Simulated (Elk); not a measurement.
BaO under changes of volume

One of the cells (21.213 Å³/atom); the others are scaled copies at fixed shape and fractional positions:

```xyz
2
Lattice="0.0000 2.7682 2.7682 2.7682 0.0000 2.7682 2.7682 2.7682 0.0000" Properties=species:S:1:pos:R:3 pbc="T T T"
Ba    0.0000    0.0000    0.0000
O     2.7682    2.7682    2.7682
```

```yaml
Program: Elk 11.2.3 (patched build)
Functional: PBEsol
Potentials_or_basis: APW+lo converged
rgkmax: 10
k_mesh: 8 × 8 × 8
Occupations: fermi-dirac, width 0.05 eV
Spin: no spin polarisation
```

```csv
volume (Å³/atom),energy over the lowest point (meV/atom),gap on the mesh (eV)
19.965,5.28,1.70
20.381,0.00,1.78
21.213,2.07,1.93
21.629,8.55,2.00
22.045,?,?
```

Task: What does the run at 22.045 Å³/atom give?

Result: Energy over the lowest point 18.22 meV/atom; gap on the mesh 2.06 eV.

Worked out: A Birch-Murnaghan fit of order 2 (a polynomial in V^(-2/3)) to the other rows has its minimum at 20.68 Å³/atom with B0 = V·E''(V) = 77 GPa. It gives 18.26 meV/atom at 22.045 Å³/atom, against the run's 18.22. A straight line through the other rows of the gap, of slope 3.75 eV per unit of ln V (its deformation potential), extrapolates to 2.07 eV, against the run's 2.06.

Energies are extrapolated to zero smearing.

Caveats: spin-orbit coupling is left out, which moves the levels of the heavy elements.

A mesh can miss the band edges.

Cost: 5 timed runs behind this (PBEsol equation of state; inputs of 2 atoms) took 33 to 38 s of wall time each (median 37 s), on 4 threads of Arm Neoverse V1. Launch command: `OMP_NUM_THREADS=4 elk`. The hosts were shared with other jobs.
